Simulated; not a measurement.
## What moves the field gradients of CaBr2 with Cs replacing Ca?

Cell of run 1: a supercell of CaBr2 (space group Pnnm) built from a Materials Project structure (computed, not necessarily an observed phase), with all atoms left at the host's positions.

Space group C2/m (No. 12); a = 19.1807, b = 8.7315, c = 13.3099 Å, β = 133.94°.

```csv
site,Wyckoff,site symmetry,x,y,z
Cs,2a,2/m,0.0000,0.0000,0.0000
Ca2,2b,2/m,0.0000,0.5000,0.0000
Ca3,2d,2/m,0.5000,0.0000,0.5000
Ca4,2c,2/m,0.0000,0.0000,0.5000
Ca5,4e,-1,0.2500,0.7500,0.0000
Ca7,4f,-1,0.7500,0.7500,0.5000
Br9,4i,m,0.1637,0.0000,0.0260
Br10,4i,m,0.1637,0.5000,0.0260
Br11,4i,m,0.6637,0.0000,0.5260
Br12,4i,m,0.1637,0.0000,0.5260
Br17,8j,1,0.0863,0.7500,0.6985
Br19,8j,1,0.5863,0.7500,0.1985
```

One atom of each set is listed; the run and its k-mesh use a cell of 24 atoms with edges of 10.54, 10.54, 10.54 Å.

Relaxed positions (PBE, cell held):

Cs (0.0000, 0.0000, 0.0000)
Ca2 (0.0000, 0.5000, 0.0000)
Ca3 (0.5000, 0.0000, 0.5000)
Ca4 (0.0000, 0.0000, 0.5000)
Ca5 (0.2500, 0.7500, 0.0000)
Ca7 (0.7500, 0.7500, 0.5000)
Br9 (0.1959, 0.0000, 0.0612)
Br10 (0.1770, 0.5000, 0.0544)
Br11 (0.6811, 0.0000, 0.5621)
Br12 (0.1637, 0.0000, 0.5279)
Br17 (0.0776, 0.7513, 0.6957)
Br19 (0.5783, 0.7885, 0.2189)

All runs are DFT with the program (plane waves and PAW, scalar-relativistic unless spin–orbit coupling is named, Γ-centred meshes, Fermi–Dirac smearing where given) in this cell, at cell charge -1.

Run 1: PBE, atoms at the host's positions; 420 eV, 3×3×3 k-points, smearing 0.01 eV.
Run 2: PBE, atoms relaxed; 420 eV, 3×3×3 k-points, smearing 0.01 eV.
Run 3: r2SCAN, at the relaxed atoms; 500 eV, 3×3×3 k-points, smearing 0.01 eV.

| run | Cs V_zz (η) | Ca2 V_zz (η) | Br9 V_zz (η) | Br19 V_zz (η) |
| --- | --- | --- | --- | --- |
| 1 | -2.88 (0.35) | 0.84 (0.76) | 7.96 (0.89) | 13.18 (0.26) |

The results of the other runs, out of order. V_zz in 10²¹ V/m²; 4 of the 12 sets of like atoms are followed.

```csv
result,Cs V_zz (η),Ca2 V_zz (η),Br9 V_zz (η),Br19 V_zz (η)
A,1.54 (0.47),-1.97 (0.40),7.51 (0.81),12.42 (0.25)
B,2.02 (0.44),-1.95 (0.42),7.53 (0.64),11.67 (0.32)
```

Question: Which result belongs to which run?

Answer: A is run 2, B is run 3. Taken one at a time, the positions of the atoms (as given or relaxed) move the tensors on these sites by up to 2.78 (largest principal value of the change, on Cs), the functional (r2SCAN with its higher cutoff) by 0.88 (Br19). On some sites the largest principal value moves to another axis from run to run, and the sign of V_zz can flip with it.

The defect repeats with the cell of 24 atoms, so it feels its images: sites between two images don't show the values beside a lone defect, and zeros or small values of η there can come from the images' arrangement. Br and Ca carry a gradient in the pure host already, so the values there aren't the defect's effect alone. A uniform background compensates the cell's charge. Without spin–orbit coupling (the program notes it for Cs) the gradients can shift by some per cent, and by up to a factor of two, as the program warns. The relaxation keeps the site symmetry 2/m of the start, so the impurity can't leave its site; a start off the site could end lower. In run 1 the atoms aren't at the calculated equilibrium (largest force 2.2 eV/Å).

Timing: 3 timed runs behind this (inputs of 24 atoms) needed 1.8 to 6.1 min of wall time each, on one thread of Arm Neoverse V1. Launch command: `dft run input.yaml --threads 1 --pin off --max-ram 3072MiB --backend cpu --events-out ev --progress --plain --runs-dir out`. The machines were shared with other jobs. The program was a development build.
